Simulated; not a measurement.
Crystal: ZrTiN2.

```xyz
4
Lattice="1.5739 0.9087 5.1182 -1.5739 0.9087 5.1182 0.0000 -1.8174 5.1182" Properties=species:S:1:pos:R:3 pbc="T T T"
Zr    0.0000    0.0000    7.6772
Ti    0.0000    0.0000    0.0000
N     0.0000    0.0000    3.9357
N     0.0000    0.0000   11.4187
```

The cell comes from a database or a generator and needn't be the stable form of this composition.

Base run:

| Quantity | Value |
| --- | --- |
| Program | unnamed code |
| Functional | LDA |
| Potentials or basis | built-in PAW |
| Cutoff | 420 eV (not typed: the program's choice for these potentials) |
| k mesh | 10 × 10 × 10 |
| Occupations | fermi-dirac, width 0.05 eV |
| Spin | no spin polarisation |

Its results: band gap on the k mesh none (metal or under the smearing width); pressure -15.9 GPa; largest force 0.218 eV/Å.

Problem. The run is repeated on the same cell with these changes: functional from LDA to r2SCAN; cutoff from 420 eV (not typed: the program's choice for these potentials) to 500 eV (not typed: the program's choice for these potentials). What comes out?

Solution. Band gap on the k mesh none (metal or under the smearing width); pressure -5.0 GPa; largest force 0.223 eV/Å.

Caveats: the PAW data sets come from PBE, with cores solved anew for the run's functional, which leaves a small shift of forces and pressure.

Wall-clock times with 4 atoms in the input: LDA band structure, 3.1 s; r2SCAN band structure, 5.5 s. They ran on 2 threads of Intel Xeon 6975P-C (Granite Rapids). Launch command: `dft run input.yaml --threads 2 --pin off --max-ram 5632MiB --backend cpu --events-out ev --progress --plain --runs-dir out`. Each time covers all that its run computed. The hosts were shared with other jobs. The program was a development build.
